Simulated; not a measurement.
# Structures of SrHg: which is lowest?

Plane-wave DFT with scalar-relativistic PAW potentials, cutoff 420 eV, Γ-centred meshes chosen by cell and gap, Gaussian smearing with energies taken to zero width. Every cell was relaxed (cell and atoms) in a run of its own, within the symmetry of its start. Functional: PBE.

Relaxed structures (starts from databases or built by putting these elements on another compound's sites):
A. P6_3/mmc, 4 atoms in the computed cell, a = 5.625 Å, c = 6.736 Å; sites (symmetry × multiplicity) Sr -6m2 × 2, Hg -6m2 × 2; start: built
B. Cmcm, 4 atoms in the computed cell, a = 4.248 Å, b = 12.247 Å, c = 5.260 Å; sites (symmetry × multiplicity) Sr m2m × 4, Hg m2m × 4; start: built
C. Pm-3m, 2 atoms in the computed cell, a = 4.016 Å; sites (symmetry × multiplicity) Sr m-3m × 1, Hg m-3m × 1; start: database
D. P6_3/mmc, 4 atoms in the computed cell, a = 4.415 Å, c = 8.841 Å; sites (symmetry × multiplicity) Sr -3m. × 2, Hg -6m2 × 2; start: built

Problem. Rank them by energy. Could pressure change the order?

Solution.
| structure | group | E − E(lowest) (meV/atom) | V (Å³/atom) | gap on mesh (eV) |
| --- | --- | --- | --- | --- |
| C | Pm-3m | 0.0 | 32.39 | 0.00 |
| B | Cmcm | 37 | 34.20 | 0.00 |
| D | P6_3/mmc | 129 | 37.32 | 0.00 |
| A | P6_3/mmc | 337 | 46.15 | 0.00 |

C is lowest, 37 meV/atom under B. The lowest is also the densest of these, so pressure wouldn't bring one of the others in at first order. Other structures may lie lower than all of these, and vibrations aren't counted.

Spin-orbit coupling is left out, which matters for the bands of heavy elements.

Timing: 4 timed runs behind this (PBE cell relaxation; inputs of 2 to 4 atoms) took 19 s to 10 min of wall time each, on one thread of Arm Neoverse V1 or Intel Xeon 6975P-C (Granite Rapids), where recorded. Launch command of the longest: `dft run input.yaml --threads 1 --pin off --max-ram 2560MiB --backend cpu --events-out ev --progress --plain --runs-dir out`. Some hosts were shared with other jobs. The program was a development build.
